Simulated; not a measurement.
# Ca3GeN (Pm-3m): convergence with k mesh

Aim: find how far k mesh must go before the results for Ca3GeN settle, at r2SCAN. This setting moves, with any that are tied to it; all else stays.

All numbers are computed with an electronic-structure code; they aren't measurements. Logs are shortened: lines on timing, memory, paths and dates and some standing lists are left out, and cuts for length are marked.

## (1) The crystal as given

The structure is cubic, space group Pm-3m (No. 221). The conventional cell has a = 4.757 Å, b = 4.757 Å, c = 4.757 Å, α = 90.00°, β = 90.00°, γ = 90.00°. Ge (site symmetry m-3m) has 12 Ca at 3.36 Å as nearest neighbours. Around Ca (site symmetry 4/mmm) lie 2 N at 2.38 Å. N (site symmetry m-3m) is surrounded by 6 Ca at 2.38 Å.

## (2) With k mesh 2 × 2 × 2

File input.yaml:

```yaml
crystal:
  lattice:
    - [4.7573, 0.0, 0.0]
    - [0.0, 4.7573, 0.0]
    - [0.0, 0.0, 4.7573]
  atoms:
    - { symbol: Ge, position: [0.0, 0.0, 0.0] }
    - { symbol: Ca, position: [0.5, 0.5, 0.0] }
    - { symbol: Ca, position: [0.5, 0.0, 0.5] }
    - { symbol: Ca, position: [0.0, 0.5, 0.5] }
    - { symbol: "N", position: [0.5, 0.5, 0.5] }
hamiltonian:
  xc: r2scan
  pseudopotentials: { kind: paw }
kpoints:
  mp_grid: { grid: [2, 2, 2] }
scf:
  occupations: { method: gaussian, width: 0.1 }
output:
  forces: true
  stress: true
  eigenvalues: true
```

Potentials or basis: built-in PAW.

On the command line:

```bash
> dft run input.yaml --threads 2 --pin off --max-ram 5632MiB --backend cpu --events-out ev --progress --plain --runs-dir out
```

Run time: 2.3 s. Hardware: 2 threads of Arm Neoverse V1, shared host; peak memory 0.52 GiB.

What came out:

* Free energy: -10156.8346 eV
* Pressure: 1.2 GPa
* Band gap on the k mesh: none (metal or under the smearing width)

## (3) With k mesh 3 × 3 × 3

input.yaml, as its differences from that of step 2:

```diff
@@ -15,3 +15,3 @@
 kpoints:
-  mp_grid: { grid: [2, 2, 2] }
+  mp_grid: { grid: [3, 3, 3] }
 scf:
```

Potentials or basis: built-in PAW.

On the command line:

```bash
> dft run input.yaml --threads 2 --pin off --max-ram 5632MiB --backend cpu --events-out ev --progress --plain --runs-dir out
```

Wall time 2.4 s (2 threads of Arm Neoverse V1, shared host); peak memory 0.52 GiB.

What came out:

```
Free energy            : -10157.1192 eV
Pressure               : 1.2 GPa
Band gap on the k mesh : none (metal or under the smearing width)
```

## (4) With k mesh 4 × 4 × 4

input.yaml, as its differences from that of step 3:

```diff
@@ -15,3 +15,3 @@
 kpoints:
-  mp_grid: { grid: [3, 3, 3] }
+  mp_grid: { grid: [4, 4, 4] }
 scf:
```

On the command line:

```bash
> dft run input.yaml --threads 2 --pin off --max-ram 5632MiB --backend cpu --events-out ev --progress --plain --runs-dir out
```

Wall time 3.8 s (2 threads of Arm Neoverse V1, shared host); peak memory 0.56 GiB.

Results:

```yaml
Free_energy: -10157.1193 eV
Pressure: 1.4 GPa
Band_gap_on_the_k_mesh: none (metal or under the smearing width)
```

## (5) With k mesh 5 × 5 × 5

input.yaml, as its differences from that of step 4:

```diff
@@ -15,3 +15,3 @@
 kpoints:
-  mp_grid: { grid: [4, 4, 4] }
+  mp_grid: { grid: [5, 5, 5] }
 scf:
```

On the command line:

```bash
> dft run input.yaml --threads 2 --pin off --max-ram 5632MiB --backend cpu --events-out ev --progress --plain --runs-dir out
```

Wall time 3.7 s (2 threads of Arm Neoverse V1, shared host); peak memory 0.55 GiB.

It converged, with:

| Property | Result |
| --- | --- |
| Free energy | -10157.0766 eV |
| Pressure | 1.4 GPa |
| Band gap on the k mesh | none (metal or under the smearing width) |

## (6) With k mesh 7 × 7 × 7

input.yaml, as its differences from that of step 5:

```diff
@@ -15,3 +15,3 @@
 kpoints:
-  mp_grid: { grid: [5, 5, 5] }
+  mp_grid: { grid: [7, 7, 7] }
 scf:
```

Potentials or basis: built-in PAW.

On the command line:

```bash
> dft run input.yaml --threads 2 --pin off --max-ram 5632MiB --backend cpu --events-out ev --progress --plain --runs-dir out
```

Wall time 6.4 s (2 threads of Arm Neoverse V1, shared host); peak memory 0.59 GiB.

It converged, with:

```yaml
Free_energy: -10157.0578 eV
Pressure: 1.4 GPa
Band_gap_on_the_k_mesh: none (metal or under the smearing width)
```

## (7) With k mesh 8 × 8 × 8

input.yaml, as its differences from that of step 6:

```diff
@@ -15,3 +15,3 @@
 kpoints:
-  mp_grid: { grid: [7, 7, 7] }
+  mp_grid: { grid: [8, 8, 8] }
 scf:
```

On the command line:

```bash
> dft run input.yaml --threads 2 --pin off --max-ram 5632MiB --backend cpu --events-out ev --progress --plain --runs-dir out
```

Wall time 10 s (2 threads of Arm Neoverse V1, shared host); peak memory 0.61 GiB.

Results (log left out):

```
Free energy            : -10157.0592 eV
Pressure               : 1.4 GPa
Band gap on the k mesh : none (metal or under the smearing width)
```

## (8) With k mesh 9 × 9 × 9

input.yaml, as its differences from that of step 7:

```diff
@@ -15,3 +15,3 @@
 kpoints:
-  mp_grid: { grid: [8, 8, 8] }
+  mp_grid: { grid: [9, 9, 9] }
 scf:
```

Potentials or basis: built-in PAW.

On the command line:

```bash
> dft run input.yaml --threads 2 --pin off --max-ram 5632MiB --backend cpu --events-out ev --progress --plain --runs-dir out
```

Output:

```text
Warning: RAYON_NUM_THREADS=2 ignored (pool sized by the plan → 2); use --threads N
Engine: dft, aarch64-unknown-linux-gnu
Pseudopotentials: kind: paw
Pseudopotential: Ge, paw, valence charge 14, recommended cutoff 500 eV (meta_gga), Ge.paw
Pseudopotential: Ca, paw, valence charge 10, recommended cutoff 500 eV (meta_gga), Ca.paw
Pseudopotential: N, paw, valence charge 5, recommended cutoff 500 eV (meta_gga), N.paw
Functional definition: r2SCAN
  parameter k0 = 0.174
  parameter k1 = 0.065
  parameter a1 = 4.9479
  exchange = r2scan_x(k0 = k0, k1 = k1, a1 = a1)
  correlation = r2scan_c
Crystal: 5 atoms, lattice volume = 107.667 Å³
Basis set: ecut = 500 eV, 2777 PW (Γ), exchange–correlation on 144×144×144 points (64 copies of the dense FFT grid, shifted against one another)
Bands: 30, of which v1, the nominal top of the filled ones, is band 25 counted from 1 (24 counted from 0)
Symmetry: 48 space group operations
Space group: Pm-3m (ITA 221), of the structure as read, at distance tolerance 4.8e-5 Å
k-points: 35 of 729
Non-local potential: Ge, projectors of the file, l = 0: 2, l = 1: 2, l = 2: 3, l = 3: 1
Non-local potential: Ca, projectors of the file, l = 0: 3, l = 1: 2, l = 2: 2
Non-local potential: N, projectors of the file, l = 0: 2, l = 1: 2, l = 2: 1
PAW form: soft (Blöchl's): semilocal exchange-correlation on the pseudo side does not see the compensation charge
PAW frozen core: Ge, regenerated for the run's functional (the file was generated under x = pbe(κ = 0.804, μ = 0.2195149727645171), c = pbe(β = 0.06672455060314922))
PAW frozen core: Ca, regenerated for the run's functional (the file was generated under x = pbe(κ = 0.804, μ = 0.2195149727645171), c = pbe(β = 0.06672455060314922))
PAW frozen core: N, regenerated for the run's functional (the file was generated under x = pbe(κ = 0.804, μ = 0.2195149727645171), c = pbe(β = 0.06672455060314922))
PAW one-centre angular grid: Ge, 590 points (default); XC on 160 Gauss nodes
PAW one-centre angular grid: Ca, 302 points (default); XC on 160 Gauss nodes
PAW one-centre angular grid: N, 302 points (default); XC on 160 Gauss nodes
Initial density: superposition of atomic densities (neutral atoms: chi_scale 0, normalization atom), corrected by the library's trained network
Initial wavefunctions: pseudopotential atomic-orbital guess
Functional: x = r2scan, c = r2scan; τ floored in thin density (d = 2e-4 eV/Å³)
SCF iter   1: F=—  HF=-10156.873584 eV  |F-HF|=—  |Δ(HF+E_count)|=         —  Δρ=7.05e-3  dr2=7.96e-2  dr2_τ=8.38e-2  ethr=1.77e-3  ⟨swp⟩=8.3  Hψ=4903  notcnv=0
preconditioner: auto → Kerker (q_TF=auto, 2.393 Å⁻¹)  [metal: Δε(μ)=0.038 eV  Ē_g=6.998 eV  σ=0.100 eV  W_gap=0.21  n_scr=26 (ndim 8)  ℏωp=13.9 eV  f_vac=0.000  D(μ)=3.93/eV (n_scr^D=26)]
SCF iter   2: F=—  HF=-10157.068960 eV  |F-HF|=—  |Δ(HF+E_count)|=   1.95e-1  Δρ=4.21e-3  dr2=3.28e-2  dr2_τ=3.10e-4  ethr=1.63e-4  ⟨swp⟩=2.0  Hψ=2233  notcnv=0  defer=42
SCF iter   3: F=—  HF=-10157.063331 eV  |F-HF|=—  |Δ(HF+E_count)|=   5.63e-3  Δρ=2.28e-3  dr2=9.07e-3  dr2_τ=5.69e-4  ethr=6.70e-5  ⟨swp⟩=3.0  Hψ=1909  notcnv=0  defer=42
SCF iter   4: F=—  HF=-10157.061770 eV  |F-HF|=—  |Δ(HF+E_count)|=   1.56e-3  Δρ=7.63e-4  dr2=9.98e-4  dr2_τ=1.93e-4  ethr=1.85e-5  ⟨swp⟩=2.0  Hψ=1755  notcnv=0  defer=42
SCF iter   5: F=—  HF=-10157.061712 eV  |F-HF|=—  |Δ(HF+E_count)|=   5.79e-5  Δρ=3.32e-4  dr2=1.59e-4  dr2_τ=1.32e-5  ethr=2.04e-6  ⟨swp⟩=2.0  Hψ=1267  notcnv=0  defer=42
SCF iter   6: F=—  HF=-10157.061732 eV  |F-HF|=—  |Δ(HF+E_count)|=   2.02e-5  Δρ=1.27e-4  dr2=2.18e-5  dr2_τ=1.19e-6  ethr=3.24e-7  ⟨swp⟩=2.0  Hψ=1188  notcnv=0  defer=42
SCF iter   7: F=—  HF=-10157.061732 eV  |F-HF|=—  |Δ(HF+E_count)|=   1.05e-7  Δρ=5.50e-5  dr2=6.54e-6  dr2_τ=3.45e-7  ethr=4.44e-8  ⟨swp⟩=3.0  Hψ=1858  notcnv=0  defer=40
SCF iter   8: F=—  HF=-10157.061732 eV  |F-HF|=—  |Δ(HF+E_count)|=   6.08e-7  Δρ=1.34e-5  dr2=3.85e-7  dr2_τ=2.94e-9  ethr=1.33e-8  ⟨swp⟩=2.0  Hψ=1182  notcnv=0  defer=40
SCF iter   9: F=-10157.061732 eV  HF=-10157.061732 eV  |F-HF|=1.40e-8  |Δ(HF+E_count)|=   9.00e-8  Δρ=3.01e-6  dr2=1.10e-8  dr2_τ=2.83e-10  ethr=2.04e-10  ⟨swp⟩=9.9  Hψ=4585  notcnv=0
SCF 1 converged in 9 iterations: F = -10157.061732 eV  dr2 = 1.10e-8
SCF converged after 9 iterations
Free energy (F): -10157.061732 eV
Harris-Foulkes:  -10157.061732 eV  (|F-HF|=1.40e-8)
Internal energy: -10157.042255 eV  (E = F + TS)
E sigma→0 (E₀):  -10157.051993 eV
Entropy (-TS):   -0.019477 eV (-3.895 meV/atom)
Fermi energy:    7.587886 eV
--- Per-component energies (eV) ---
  E_band       = -551.988633
  E_kinetic    = 1079.196228
  E_local      = -4683.066954  (includes V_loc(G=0)·N_el)
  E_nonlocal   = 653.561484
  E_hartree    = 1809.053398
  E_xc         = -540.576251
  E_vxc        = -736.250578  (∫ρ·V_xc dr)
  E_paw        = -4753.259009  (= ΣΔE_a)
  E_vpaw       = -527.203442  (= ΣTr[D̂ρ^β])
  E_aug_tail   = 0.000025  (compensation charges beyond the density's cutoff)
  E_vtau       = 43.667727  (kinetic-family band-sum trace: ∫τ·v_τ [+ j·A + Jᵃ·Aᵃ] dr)
  E_ewald      = -3720.173849
  E_core_change = -1.777326  (= ΣΔE_core)
  E_smearing   = -0.019477  (= −TS)
  E_closure    = -0.000000  (closes the sum)
  Σ components = -10157.061732   (vs F -10157.061732, Δ=0.00e0)
--- Forces (eV/Å), atoms counted from 1 ---
  atom   1  Ge    -0.00000000     0.00000000    -0.00000000
  atom   2  Ca     0.00000000    -0.00000000    -0.00000000
  atom   3  Ca     0.00000000    -0.00000000     0.00000000
  atom   4  Ca     0.00000000    -0.00000000     0.00000000
  atom   5  N      0.00000000    -0.00000000     0.00000000
  max |Σ_I F_I| component: 1.17e-28 eV/Å
--- Stress (GPa, compression-positive) ---
        1.349136       0.000000       0.000000
        0.000000       1.349136       0.000000
        0.000000       0.000000       1.349136
  P = ⅓ Tr σ = 1.3491 GPa (13.491 kbar)
--- Band table (eV; the first three rows and the last of 35) ---
  k-point 0: bands = ["-33.8153", "-33.7155", "-33.7155", "-15.9822", "-15.9822", "-15.9822", "-15.9794", "-15.9794", "-14.1852", "-14.1852", "-14.1852", "-13.9856", "-13.9856", "-13.9856", "-13.6869", "-13.6869", "-13.6869", "-5.3216", "-0.1275", "6.8782", "6.8782", "6.8782", "8.6923", "8.6923", "8.6923", "9.0656", "9.0656", "10.1566", "10.1566", "10.1566"]
  k-point 1: bands = ["-33.8126", "-33.7181", "-33.7154", "-15.9824", "-15.9824", "-15.9822", "-15.9795", "-15.9793", "-14.1781", "-14.1778", "-14.1778", "-13.9878", "-13.9878", "-13.9866", "-13.7062", "-13.6918", "-13.6918", "-5.2738", "-0.0852", "6.6649", "6.8705", "6.8705", "7.9664", "8.4790", "8.4790", "9.1618", "9.5583", "10.2065", "10.4760", "10.4760"]
  k-point 2: bands = ["-33.8050", "-33.7255", "-33.7153", "-15.9831", "-15.9831", "-15.9822", "-15.9799", "-15.9790", "-14.1573", "-14.1573", "-14.1568", "-13.9952", "-13.9952", "-13.9892", "-13.7578", "-13.7046", "-13.7046", "-5.1505", "0.0268", "6.1965", "6.8535", "6.8535", "7.0770", "8.1116", "8.1116", "9.4325", "10.0678", "10.3484", "11.1514", "11.1514"]
  k-point 34: bands = ["-33.7495", "-33.7465", "-33.7465", "-15.9825", "-15.9825", "-15.9825", "-15.9781", "-15.9781", "-14.4196", "-14.2083", "-14.2064", "-14.2064", "-13.8609", "-13.8609", "-13.8591", "-13.5870", "-13.5870", "-4.1476", "0.5310", "5.1972", "5.2271", "5.2271", "6.8327", "6.8455", "6.8455", "10.9317", "10.9371", "10.9371", "12.1923", "12.1923"]
```

Run time: 10 s. Hardware: 2 threads of Arm Neoverse V1, shared host; peak memory 0.61 GiB.

Results:

| Item | Value |
| --- | --- |
| Free energy | -10157.0617 eV |
| Pressure | 1.3 GPa |
| Band gap on the k mesh | none (metal or under the smearing width) |

## (9) Result

```tsv
k mesh	energy less the tightest run, at zero smearing (meV/atom)	pressure (GPa)	SCF cycles	CPU time (s)	peak memory (GiB)
2 × 2 × 2	46.13	1.24	8	4.2	0.52
3 × 3 × 3	-11.96	1.15	9	4.5	0.52
4 × 4 × 4	-12.17	1.36	9	7.3	0.56
5 × 5 × 5	-2.81	1.44	8	7	0.55
7 × 7 × 7	0.93	1.39	9	12	0.59
8 × 8 × 8	0.48	1.37	9	20	0.61
9 × 9 × 9	0.00	1.35	9	20	0.61
```

Against the tightest run, the energy stays within 1 meV/atom from 7 × 7 × 7 on; the pressure stays within 0.1 GPa from 4 × 4 × 4 on. Meshes of other sizes hit other points, so gaps and Fermi surfaces needn't settle smoothly. The tightest run that finished is the yardstick and may itself not be fully converged.

Caveats: the PAW data sets come from PBE, with cores solved anew for the run's functional, which leaves a small shift of forces and pressure.
